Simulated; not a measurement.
Li3Bi: distorted cells

All numbers below come from DFT PBEsol, scalar-relativistic, plane waves, PAW.

Plane waves to 420 eV, a k mesh through Γ of 10×10×10 on the computed 4-atom cell and Gaussian smearing (0.05 eV); no spin polarisation.

Reference cell:

```
Li Bi
1.0
     0.00000    3.34550    3.34550
     3.34550    0.00000    3.34550
     3.34550    3.34550    0.00000
Li Bi
3 1
Direct
  0.75000 0.75000 0.75000
  0.50000 0.50000 0.50000
  0.25000 0.25000 0.25000
  0.00000 0.00000 0.00000
```

Each variant moves atoms of this cell by the vectors given, if any (Å), and then applies a symmetric strain (tensor components, Cartesian axes). The reference cell isn't relaxed at this level. Energies are per atom at zero smearing, counted from the lowest variant. Pressure is positive in compression.

1. strain (xx yy zz yz xz xy, %) 4.63 4.63 4.63 0.00 0.00 0.00
2. strain (xx yy zz yz xz xy, %) 4.86 4.86 3.36 0.00 0.00 0.00; moves: Li1 (0.000, 0.000, -0.097); Li2 (0.000, 0.000, 0.132); Li3 (0.000, 0.000, -0.097); Bi4 (0.000, 0.000, 0.061)
3. strain (xx yy zz yz xz xy, %) -1.04 -1.04 -1.04 0.00 0.00 0.00
4. strain (xx yy zz yz xz xy, %) 4.40 4.40 4.40 0.00 0.00 0.00
5. strain (xx yy zz yz xz xy, %) 5.45 5.45 2.45 0.00 0.00 0.00; moves: Li1 (0.000, 0.000, 0.119); Li2 (0.000, 0.000, 0.191); Li3 (0.000, 0.000, 0.119); Bi4 (0.000, 0.000, -0.430)
6. strain (xx yy zz yz xz xy, %) 0.25 0.25 0.25 1.00 -1.00 -1.00; moves: Li1 (0.049, -0.049, -0.049); Li3 (-0.049, 0.049, 0.049)

(1) Order the variants by energy, lowest first.

(2) Order them by pressure, highest first.

Spin–orbit coupling is left out, which can shift energies with elements as heavy as these.

Results:

(1) 3 (0.0 meV/atom), 6 (8.5 meV/atom), 4 (33.2 meV/atom), 1 (36.1 meV/atom), 2 (45.3 meV/atom), 5 (111.7 meV/atom).

(2) 3 (0.43 GPa), 6 (-0.66 GPa), 5 (-1.12 GPa), 2 (-3.09 GPa), 4 (-3.29 GPa), 1 (-3.39 GPa).

Time and hardware: 6 timed runs behind this (PBEsol single point; inputs of 4 atoms) took 5.6 to 28 s of wall time each (median 9.8 s), on one thread (processor not recorded). Launch command: `dft run input.yaml --threads 1 --pin off --max-ram 1331MiB --backend cpu --events-out ev --progress --plain --runs-dir out`. The program was a development build.
